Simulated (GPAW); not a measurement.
The system is TaS2.

```
Ta S
1.0
     3.35000    0.00000    0.00000
    -1.67500    2.90119    0.00000
     0.00000    0.00000    5.86000
Ta S
1 2
Cartesian
  0.0000 0.0000 0.0000
  1.6750 0.9671 4.3950
  0.0000 1.9341 1.4650
```

| Quantity | Value |
| --- | --- |
| Program | GPAW 26.7.0 |
| Task | relaxation of cell and atoms |
| Functional | PBEsol |
| Potentials or basis | PAW data sets generated in the run's folder for this functional |
| Cutoff | 600 eV |
| Basis | pw |
| k mesh | 7 × 7 × 4 |
| Occupations | fermi-dirac, width 0.05 eV |
| Spin | no spin polarisation |

At the start: pressure 4.6 GPa; volume 18.98 Å³/atom.

**Question.** How do energy, volume and symmetry change on relaxing?

**Answer.** Over 13 steps the energy falls by 24.4 meV/atom and the volume is 18.62 Å³/atom (-1.9 %); space group P-3m1 (No. 164, to 0.05 Å).

Step by step:
| step | energy change (eV) | largest force (eV/Å) | pressure (GPa) | volume (Å³) |
| --- | --- | --- | --- | --- |
| 1 | 0.0000 | 1.0068 | 4.64 | 56.95 |
| 2 | -0.0360 | 0.6273 | 2.12 | 57.40 |
| 3 | -0.0590 | 0.0929 | -1.21 | 57.94 |
| 4 | -0.0612 | 0.0463 | -1.37 | 57.86 |
| 5 | -0.0701 | 0.0889 | -1.24 | 57.12 |
| 6 | -0.0719 | 0.0467 | -0.59 | 56.74 |
| 7 | -0.0722 | 0.0147 | -0.09 | 56.57 |
| 8 | -0.0722 | 0.0214 | -0.05 | 56.56 |
| 9 | -0.0724 | 0.0516 | 0.15 | 56.41 |
| 10 | -0.0726 | 0.0648 | 0.27 | 56.21 |
| 11 | -0.0729 | 0.0500 | 0.26 | 55.94 |
| 12 | -0.0731 | 0.0191 | 0.11 | 55.85 |
| 13 | -0.0731 | 0.0013 | 0.01 | 55.87 |

Final structure:
```
CELL_PARAMETERS angstrom
3.31700 0.00000 0.00000
-1.65850 2.87261 0.00000
0.00000 0.00000 5.86342
ATOMIC_POSITIONS crystal
Ta 0.00000 0.00000 0.00000
S 0.66667 0.33333 0.73655
S 0.33333 0.66667 0.26345
```

Caveat: the real-space grid changes only in steps as the cell moves; this functional lacks dispersion, which binds the layers, so the pressure and a relaxed spacing across them are unreliable.

The PBEsol cell relaxation behind this (3 atoms in its input) needed 3 min (wall time) on one thread of AMD EPYC 7R13 (Zen 3). The host was shared, so the time is rough.
